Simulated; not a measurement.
HfMo2:

```
Hf Mo
1.0
     0.00000    3.77750    3.77750
     3.77750    0.00000    3.77750
     3.77750    3.77750    0.00000
Hf Mo
2 4
Direct
  0.75000 0.75000 0.75000
  0.50000 0.50000 0.50000
  0.12500 0.62500 0.12500
  0.12500 0.12500 0.62500
  0.62500 0.12500 0.12500
  0.12500 0.12500 0.12500
```

| Item | Value |
| --- | --- |
| Program | unnamed code |
| Task | single point |
| Functional | PBE |
| Potentials or basis | built-in PAW |
| Cutoff | 420 eV (not typed: the program's choice for these potentials) |
| k mesh | 6 × 6 × 6 |
| Occupations | fermi-dirac, width 0.05 eV |
| Spin | no spin polarisation |

On this cell: pressure 1.3 GPa; largest force zero by symmetry; band gap on the k mesh none (metal or under the smearing width).

The same run follows on a disturbed copy (atoms moved at random, drawn with an rms of 0.05 Å):

```
Hf Mo
1.0
     0.00000    3.77750    3.77750
     3.77750    0.00000    3.77750
     3.77750    3.77750    0.00000
Hf Mo
2 4
Direct
  0.74559 0.75461 0.74795
  0.50533 0.49854 0.49864
  0.12576 0.63523 0.12767
  0.11911 0.12832 0.63356
  0.62463 0.11826 0.13701
  0.13481 0.11640 0.11758
```

Problem. What changes?

Solution. The energy (extrapolated to zero smearing) moves by +22.8 meV/atom; pressure 1.9 GPa; largest force 1.686 eV/Å; band gap on the k mesh none (metal or under the smearing width).

Forces on the atoms (eV/Å):
```
Hf  -0.066  0.516  0.084
Hf   0.187  0.030 -0.089
Mo  -1.095  0.315 -1.042
Mo  -0.758 -0.509  0.350
Mo   0.174 -0.736  0.179
Mo   1.557  0.384  0.518
```

Stress tensor (GPa, compression positive):
```
1.75 0.09 0.21
0.09 1.98 0.00
0.21 0.00 1.92
```

Run times: of two timed runs behind this (PBE single point; inputs of 6 atoms), the shorter took 6.2 s of wall time and the longer 59 s, on 2 threads of Arm Neoverse V1. Launch command: `dft run input.yaml --threads 2 --pin off --max-ram 5120MiB --backend cpu --events-out ev --progress --plain --runs-dir out`. The hosts were shared, and the program was a development build.
